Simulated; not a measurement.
# CaAlSiH: what changed settings do

All trials start from this input:

```yaml
crystal:
  lattice:
    - [4.1432802295, 0.0, 0.0]
    - [-2.0716401148, 3.5881859337, 0.0]
    - [0.0, 0.0, 4.698226]
  atoms:
    - { symbol: Ca, position: [0.0, 0.0, 0.999921] }
    - { symbol: Al, position: [0.66666667, 0.33333333, 0.457112] }
    - { symbol: Si, position: [0.33333333, 0.66666667, 0.565892] }
    - { symbol: H, position: [0.66666667, 0.33333333, 0.083775] }
basis:
  ecutwfc: 420
kpoints:
  mp_grid: { grid: [6, 6, 4] }
hamiltonian:
  xc: pbe
scf:
  occupations: { method: gaussian, width: 0.1 }
output:
  forces: true
  stress: true
  eigenvalues: true
```

Command:

```bash
dft run input.yaml --threads 1 --pin off --max-ram 1331MiB --backend cpu --events-out ev --progress --plain --runs-dir out
```

The run converges in 6 SCF iterations on 24 irreducible k-points: pressure -0.02 GPa, largest force 0.011 eV/Å, gap on the sampled k-points 0.37 eV.

The inputs are trials, many of them unsound on purpose. Their numbers show the effect of the settings and aren't properties of the material. Each trial's input is given as a difference from the reference's; energies are extrapolated to zero smearing where there is one, and pressure is positive in compression.

Trial 1:

```diff
 kpoints:
-  mp_grid: { grid: [6, 6, 4] }
+  mp_grid: { grid: [3, 3, 2] }
 hamiltonian:
-  xc: pbe
+  xc: pbesol
```

The run converges in 6 SCF iterations on 6 irreducible k-points: pressure -1.55 GPa, largest force 0.168 eV/Å, gap on the sampled k-points 0.62 eV.

Trial 2:

```diff
 basis:
-  ecutwfc: 420
+  ecutwfc: "28 Ry"
+  precision: f64
 kpoints:
-  mp_grid: { grid: [6, 6, 4] }
+  mp_grid: { grid: [3, 3, 2] }
 scf:
+  algorithm: direct_min
+  max_iter: 60
```

The run converges in 5 SCF iterations on 6 irreducible k-points: energy 75.3 meV per atom above the reference, pressure 0.19 GPa, largest force 0.112 eV/Å, gap on the sampled k-points 0.72 eV. It warns that the cutoff lies under the recommended one, 420 eV for these potentials.

Wall times with 4 atoms in the input: PBEsol single point, 2.2 s; PBE single point (2 runs), 2.8 to 4.4 s each. They ran on one thread (processor not recorded). This isn't a like-for-like benchmark. The program was a development build.
